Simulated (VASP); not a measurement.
Write the native input for VASP 6.6.1 that does the following.

| Item | Value |
| --- | --- |
| Task | single point |
| Functional | PBE |
| Potentials or basis | VASP PAW PBE potentials, release 64 (Co, Pt, O) |
| Cutoff | 520 eV |
| k mesh | 14 × 14 × 14 |
| Occupations | gaussian, width 0.05 eV |
| Spin | no spin polarisation |
| Dipole correction | no |
| Further INCAR settings | ALGO = Fast; EDIFF = 1e-06; NBANDS = 24 |

The structure of CoPtO2 lies in POSCAR:

```
CoPtO2
1.0
    1.4270091439      0.8238841134      5.9697165251
   -1.4270091439      0.8238841134      5.9697165251
    0.0000000000     -1.6477682267      5.9697165251
Co Pt O
1 1 2
Direct
    0.5000000000      0.5000000000      0.5000000000
    0.0000000000      0.0000000000      0.0000000000
    0.8876557831      0.8876557831      0.8876557831
    0.1123442169      0.1123442169      0.1123442169
```

The cell is a database's computed one.

These files were run (other wordings do the same):

INCAR

```
PREC     = Accurate       # precision mode
ENCUT    = 520            # plane-wave cutoff, eV
EDIFF    = 1E-6           # SCF threshold, eV
ISMEAR   = 0              # smearing method
SIGMA    = 0.05           # smearing width, eV
LREAL    = F              # projectors in reciprocal space
LASPH    = T              # aspherical terms in the spheres
NELM     = 100            # most SCF steps
ALGO     = Fast           # electronic algorithm
ISIF     = 2              # what is computed and relaxed
LWAVE    = F              # write WAVECAR
LCHARG   = T              # write CHGCAR
GGA      = PE             # functional
LELF     = T              # ELF
LVHAR    = T            
NBANDS   = 24             # bands
```

KPOINTS

```
regular mesh
0
Gamma
  14 14 14
```

Potentials or basis: VASP PAW PBE potentials, release 64 (Co, Pt, O).

The run is started by

```sh
$ cat potpaw_PBE.64/Co/POTCAR potpaw_PBE.64/Pt/POTCAR potpaw_PBE.64/O/POTCAR > POTCAR
$ mpirun -np 1 vasp_std > vasp.out
```

Results of the run:

```json
{
 "Pressure": "0.2 GPa",
 "Largest force": "0.019 eV/Å",
 "Band gap on the k mesh": "none (metal or under the smearing width)"
}
```

Caveat: an odd number of electrons without spin polarisation forces a metal; a magnetic or distorted state may lie lower; the run has no spin polarisation; semilocal functionals often make such compounds metallic where correlation or magnetic order opens a gap, which also shifts bond lengths.

Wall time 8.4 min on 1 thread of Intel(R) Xeon(R) 6975P-C (Granite Rapids), on a shared host, peak memory 0.56 GiB.
